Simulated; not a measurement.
# NiBi (P6_3/mmc): reference runs

How does NiBi come out in PBE? The cell is run as given and disturbed.

All numbers are computed with an electronic-structure code; they aren't measurements. Logs are shortened: lines on timing, memory, paths and dates and some standing lists are left out, and cuts for length are marked.

## (1) The crystal as given

Symmetry: P6_3/mmc, No. 194, hexagonal system. The conventional cell has a = 4.118 Å, b = 4.118 Å, c = 5.244 Å, α = 90.00°, β = 90.00°, γ = 120.00°. Around Bi (site symmetry -6m2) lie 6 Ni at 2.71 Å. Around Ni (site symmetry -3m) lie 2 Ni at 2.62 Å and 6 Bi at 2.71 Å.

The cell comes from a database or a generator and needn't be the stable form of this composition.

## (2) Single point, PBE, collinear spin, ferromagnetic start

Contents of input.yaml:

```yaml
crystal:
  lattice:
    - [4.1179380196, 0.0, 0.0]
    - [-2.0589690098, 3.5662389362, 0.0]
    - [0.0, 0.0, 5.24380966]
  atoms:
    - { symbol: Bi, position: [0.6666666667, 0.3333333333, 0.75] }
    - { symbol: Bi, position: [0.3333333333, 0.6666666667, 0.25] }
    - { symbol: Ni, position: [0.0, 0.0, 0.0], spin: 1.0 }
    - { symbol: Ni, position: [0.0, 0.0, 0.5], spin: 1.0 }
hamiltonian:
  xc: pbe
  pseudopotentials: { kind: paw }
magnetization:
  spin_polarized: true
kpoints:
  mp_grid: { grid: [8, 8, 5] }
scf:
  occupations: { method: fermi_dirac, width: 0.05 }
output:
  forces: true
  stress: true
  eigenvalues: true
```

Potentials or basis: built-in PAW.

Command:

```
> dft run input.yaml --threads 2 --pin off --max-ram 5120MiB --backend cpu --events-out ev --progress --plain --runs-dir out
```

Standard output:

```text
Warning: RAYON_NUM_THREADS=2 ignored (pool sized by the plan → 2); use --threads N
Engine: dft, x86_64-unknown-linux-gnu
Pseudopotentials: kind: paw
Pseudopotential: Bi, paw, valence charge 15, recommended cutoff 420 eV (normal), Bi.paw
Pseudopotential: Ni, paw, valence charge 18, recommended cutoff 420 eV (normal), Ni.paw
Functional definition: PBE
  parameter kappa = 0.804
  parameter beta = 0.06672455060314922
  exchange = pbe_x(kappa = kappa, mu = beta*pi^2/3)
  correlation = pbe_c(beta = beta)
Crystal: 4 atoms, lattice volume = 77.008 Å³
Basis set: ecut = 420 eV, 1481 PW (Γ), exchange–correlation on 60×60×72 points (8 copies of the dense FFT grid, shifted against one another)
Bands: 41, of which v1, the nominal top of the filled ones, is band 33 counted from 1 (32 counted from 0)
Symmetry: 24 space group operations
Space group: P63/mmc (ITA 194), of the structure as read, at distance tolerance 4.3e-5 Å
Magnetic group: BNS 194.263 (UNI 1493), of the structure as read, at distance tolerance 4.3e-5 Å
k-points: 30 of 320
Non-local potential: Bi, projectors of the file, l = 0: 2, l = 1: 2, l = 2: 2, l = 3: 2
Non-local potential: Ni, projectors of the file, l = 0: 3, l = 1: 2, l = 2: 3, l = 3: 1
PAW form: soft (Blöchl's): semilocal exchange-correlation on the pseudo side does not see the compensation charge
PAW one-centre angular grid: Bi, 590 points (default); XC on 64 Gauss nodes
PAW one-centre angular grid: Ni, 590 points (default); XC on 64 Gauss nodes
Initial density: superposition of atomic densities (chi_scale 0.1, normalization cell)
Starting moments: Σ|m| = 2 μB on 2 of 4 sites
Initial wavefunctions: pseudopotential atomic-orbital guess
Functional: x = pbe(κ = 0.804, μ = 0.2195149727645171), c = pbe(β = 0.06672455060314922)
SCF iter   1: F=—  HF=-36468.563176 eV  |F-HF|=—  |Δ(HF+E_count)|=         —  Δρ=8.43e-2 (↑3.50e-2 ↓8.43e-2)  dr2=3.25e0  dr2_m=2.34e0  M=0.391 μB ∫|m|=0.466 μB  β_m=0.30  ethr=3.10e-3  ⟨swp⟩=7.2  Hψ=9864  notcnv=0  defer=2
Mixer restart at iter 1: flushing history
preconditioner: auto → Kerker (q_TF=auto, 2.659 Å⁻¹)  [metal: Δε(μ)=0.006 eV  Ē_g=15.275 eV  σ=0.050 eV  W_gap=0.03  n_scr=22 (ndim 8)  ℏωp=29.9 eV  f_vac=0.000  D(μ)=2.88/eV (n_scr^D=22)]
spin=Collinear: Kerker preconditioning applied to the charge; magnetization (m = ρ↑ − ρ↓) channel mixes plain (no charge-response kernel on spin).
[... 15 lines left out ...]
SCF converged after 13 iterations
Magnetization: -0.0000 μB (33.0000 up, 33.0000 down)
Absolute magnetization: 0.0000 μB (∫|ρ↑−ρ↓|, with the PAW one-centre terms)
Spin contamination: 0.0000 ħ² per cell (⟨S²⟩ above its minimum at these occupations)
Per-site moments (μB) at R_I (Å): [(-1.9874870364485734e-9, 1.1199255284853273), (-1.9874873874590454e-9, 1.1199255284853271), (-4.876506144901111e-7, 1.081535742375), (-4.87650614474445e-7, 1.081535742375)]
Free energy (F): -36472.594844 eV
Harris-Foulkes:  -36472.594844 eV  (|F-HF|=1.47e-8)
Internal energy: -36472.571800 eV  (E = F + TS)
E sigma→0 (E₀):  -36472.583322 eV
Entropy (-TS):   -0.023044 eV (-5.761 meV/atom)
Fermi energy:    14.822444 eV
--- Per-component energies (eV) ---
  E_band       = -752.308671
  E_kinetic    = 1178.243252
  E_local      = -11374.800202  (includes V_loc(G=0)·N_el)
  E_nonlocal   = 2405.835296
  E_hartree    = 4597.538057
  E_xc         = -471.199516
  E_vxc        = -506.438928  (∫ρ·V_xc dr)
  E_paw        = -24601.654592  (= ΣΔE_a)
  E_vpaw       = -1650.239428  (= ΣTr[D̂ρ^β])
  E_aug_tail   = 0.000120  (compensation charges beyond the density's cutoff)
  E_ewald      = -8206.534216
  E_smearing   = -0.023044  (= −TS)
  E_closure    = -0.000000  (closes the sum)
  Σ components = -36472.594844   (vs F -36472.594844, Δ=0.00e0)
--- Forces (eV/Å), atoms counted from 1 ---
  atom   1  Bi     0.00000000     0.00000000     0.00000000
  atom   2  Bi    -0.00000000    -0.00000000     0.00000000
  atom   3  Ni     0.00000000     0.00000000    -0.00000000
  atom   4  Ni     0.00000000     0.00000000     0.00000000
  max |Σ_I F_I| component: 6.31e-30 eV/Å
--- Stress (GPa, compression-positive) ---
        3.410131       0.000000       0.000000
        0.000000       3.410131      -0.000000
        0.000000      -0.000000       2.547281
  P = ⅓ Tr σ = 3.1225 GPa (31.225 kbar)
--- Band table (eV; the first three rows and the last of 60) ---
  k-point 0 ↑: bands = ["-88.0756", "-88.0700", "-48.5245", "-48.5038", "-48.5038", "-48.4977", "-48.4977", "-48.4578", "-8.0436", "-8.0436", "-8.0053", "-7.9622", "-7.9622", "-7.9585", "-7.9585", "-7.9565", "-7.9155", "-7.9155", "1.3663", "5.0109", "9.2590", "11.4481", "11.4481", "12.1050", "12.7368", "12.7368", "13.2163", "13.2163", "13.8146", "13.8146", "14.9729", "15.6341", "15.6341", "17.2657", "17.2657", "17.6018", "18.3051", "19.0545", "21.5177", "21.5177", "22.3695"]
  k-point 1 ↑: bands = ["-88.0751", "-88.0706", "-48.5181", "-48.5032", "-48.5032", "-48.4983", "-48.4983", "-48.4642", "-8.0413", "-8.0413", "-7.9999", "-7.9754", "-7.9754", "-7.9604", "-7.9520", "-7.9520", "-7.9112", "-7.9112", "1.5757", "4.3314", "10.1881", "11.5818", "11.5818", "12.2484", "12.8147", "12.8147", "13.0076", "13.0076", "13.6153", "13.6153", "14.6857", "15.9889", "15.9889", "17.0779", "17.2383", "17.2383", "18.0570", "19.3790", "21.1262", "21.1262", "21.7320"]
  k-point 2 ↑: bands = ["-88.0737", "-88.0720", "-48.5017", "-48.5017", "-48.5015", "-48.4998", "-48.4998", "-48.4809", "-8.0296", "-8.0296", "-8.0053", "-8.0053", "-7.9866", "-7.9714", "-7.9310", "-7.9310", "-7.9145", "-7.9145", "2.1927", "3.1686", "11.8905", "11.9567", "11.9567", "12.4909", "12.4909", "12.5256", "13.0261", "13.0261", "13.3113", "13.3113", "14.2894", "15.1885", "16.6247", "16.6247", "17.0759", "17.0759", "19.1013", "19.6183", "20.7053", "20.7053", "20.9110"]
  k-point 29 ↓: bands = ["-88.0737", "-88.0720", "-48.5019", "-48.5018", "-48.5014", "-48.5000", "-48.5000", "-48.4809", "-8.0249", "-8.0184", "-8.0184", "-7.9659", "-7.9594", "-7.9457", "-7.9389", "-7.9352", "-7.9230", "-7.9230", "3.8797", "4.0169", "9.4005", "9.8528", "10.3458", "11.1391", "12.5828", "12.5830", "12.9537", "13.2012", "13.2206", "13.3243", "13.6085", "13.6134", "13.8475", "14.0398", "18.0638", "18.9429", "20.9444", "21.4625", "21.9795", "23.0155", "23.3976"]
```

It took 15 s on 2 threads of Intel Xeon at 2.70GHz, shared host; peak memory 0.5 GiB.

Results:

```yaml
Free_energy: -36472.5948 eV
Pressure: 3.1 GPa
Band_gap_on_the_k_mesh: none (metal or under the smearing width)
Net_moment: 0.00 μB per cell
Absolute_moment: 0.00 μB per cell
```

Stress tensor (GPa, compression positive):
```
3.41 0.00 0.00
0.00 3.41 0.00
0.00 0.00 2.55
```

Levels at points of the mesh, in eV from the Fermi level:
Spin up:
| k point | band 29 | band 30 | band 31 | band 32 | band 33 | band 34 | band 35 | band 36 | band 37 | band 38 |
| --- | --- | --- | --- | --- | --- | --- | --- | --- | --- | --- |
| (0.00, 0.00, 0.00) | -1.01 | -1.01 | 0.15 | 0.81 | 0.81 | 2.44 | 2.44 | 2.78 | 3.48 | 4.23 |
| (0.00, -0.50, 0.00) | -1.72 | -1.47 | -1.26 | -1.05 | -0.99 | -0.70 | 1.32 | 3.61 | 4.02 | 4.95 |
Spin down:
```tsv
k point	band 29	band 30	band 31	band 32	band 33	band 34	band 35	band 36	band 37	band 38
(0.00, 0.00, 0.00)	-1.01	-1.01	0.15	0.81	0.81	2.44	2.44	2.78	3.48	4.23
(0.00, -0.50, 0.00)	-1.72	-1.47	-1.26	-1.05	-0.99	-0.70	1.32	3.61	4.02	4.95
```

Caveat: spin-orbit coupling is left out, which moves the levels of the heavy elements; the starting moments weren't kept.

## (3) Single point, PBE, collinear spin, ferromagnetic start (atoms moved at random, drawn with an rms of 0.05 Å)

Contents of input.yaml:

```yaml
crystal:
  lattice:
    - [4.1179380196, 0.0, 0.0]
    - [-2.0589690098, 3.5662389362, 0.0]
    - [0.0, 0.0, 5.24380966]
  atoms:
    - { symbol: Bi, position: [0.676388, 0.34083, 0.7569] }
    - { symbol: Bi, position: [0.344318, 0.669908, 0.247246] }
    - { symbol: Ni, position: [0.017486, 0.017528, -0.002944], spin: 1.0 }
    - { symbol: Ni, position: [0.003311, -0.005447, 0.499719], spin: 1.0 }
hamiltonian:
  xc: pbe
  pseudopotentials: { kind: paw }
magnetization:
  spin_polarized: true
kpoints:
  mp_grid: { grid: [8, 8, 5] }
scf:
  occupations: { method: fermi_dirac, width: 0.05 }
output:
  forces: true
  stress: true
  eigenvalues: true
```

Potentials or basis: built-in PAW.

Command:

```
> dft run input.yaml --threads 2 --pin off --max-ram 5120MiB --backend cpu --events-out ev --progress --plain --runs-dir out
```

Standard output:

```text
Warning: RAYON_NUM_THREADS=2 ignored (pool sized by the plan → 2); use --threads N
[... 2 set-up lines as earlier in the session ...]
[... 81 lines left out ...]
  k-point 0 ↑: bands = ["-88.1104", "-88.0377", "-48.5468", "-48.5393", "-48.5343", "-48.4674", "-48.4583", "-48.4469", "-8.0488", "-8.0432", "-8.0070", "-7.9648", "-7.9644", "-7.9597", "-7.9591", "-7.9571", "-7.9175", "-7.9133", "1.3610", "5.0110", "9.2603", "11.4422", "11.4473", "12.1100", "12.7339", "12.7381", "13.2151", "13.2165", "13.7981", "13.8107", "14.9525", "15.6088", "15.6883", "17.2327", "17.2783", "17.5926", "18.3009", "19.0767", "21.4718", "21.5748", "22.3750"]
  k-point 1 ↑: bands = ["-88.1103", "-88.0377", "-48.5467", "-48.5384", "-48.5308", "-48.4675", "-48.4587", "-48.4511", "-8.0458", "-8.0416", "-8.0019", "-7.9785", "-7.9769", "-7.9613", "-7.9528", "-7.9526", "-7.9128", "-7.9101", "1.5695", "4.3333", "10.1873", "11.5729", "11.5806", "12.2511", "12.8104", "12.8162", "13.0034", "13.0110", "13.6023", "13.6184", "14.6863", "15.9539", "16.0287", "17.0417", "17.2117", "17.2788", "18.0635", "19.3814", "21.0877", "21.1704", "21.7380"]
  k-point 2 ↑: bands = ["-88.1103", "-88.0378", "-48.5466", "-48.5378", "-48.5228", "-48.4677", "-48.4619", "-48.4565", "-8.0329", "-8.0314", "-8.0073", "-8.0064", "-7.9895", "-7.9713", "-7.9326", "-7.9322", "-7.9149", "-7.9142", "2.1787", "3.1790", "11.8799", "11.9381", "11.9499", "12.4850", "12.5017", "12.5257", "13.0222", "13.0298", "13.3126", "13.3196", "14.2977", "15.1913", "16.6006", "16.6408", "17.0652", "17.0765", "19.0942", "19.6193", "20.6820", "20.7260", "20.9113"]
  k-point 161 ↓: bands = ["-88.1103", "-88.0378", "-48.5466", "-48.5380", "-48.5227", "-48.4677", "-48.4619", "-48.4566", "-8.0356", "-8.0172", "-8.0150", "-7.9822", "-7.9741", "-7.9568", "-7.9364", "-7.9218", "-7.9199", "-7.9142", "3.6836", "3.9441", "8.8481", "9.4054", "11.9631", "12.0904", "12.3071", "12.6937", "13.0860", "13.1962", "13.2496", "13.3451", "13.3734", "13.5038", "14.7050", "15.6191", "15.9440", "16.6965", "19.3558", "19.8761", "23.1204", "23.3415", "24.7722"]
```

It took 1.7 min on 2 threads of Intel Xeon at 2.70GHz, shared host; peak memory 0.92 GiB.

What came out:

```
Free energy            : -36472.5791 eV
Pressure               : 3.2 GPa
Largest force          : 0.313 eV/Å
Band gap on the k mesh : none (metal or under the smearing width)
Net moment             : 0.00 μB per cell
Absolute moment        : 0.00 μB per cell
```

Forces on the atoms (eV/Å):
```
Bi   0.050 -0.024 -0.308
Bi  -0.056  0.080  0.208
Ni  -0.024 -0.194  0.119
Ni   0.029  0.138 -0.019
```

Caveat: spin-orbit coupling is left out, which moves the levels of the heavy elements; the starting moments weren't kept.
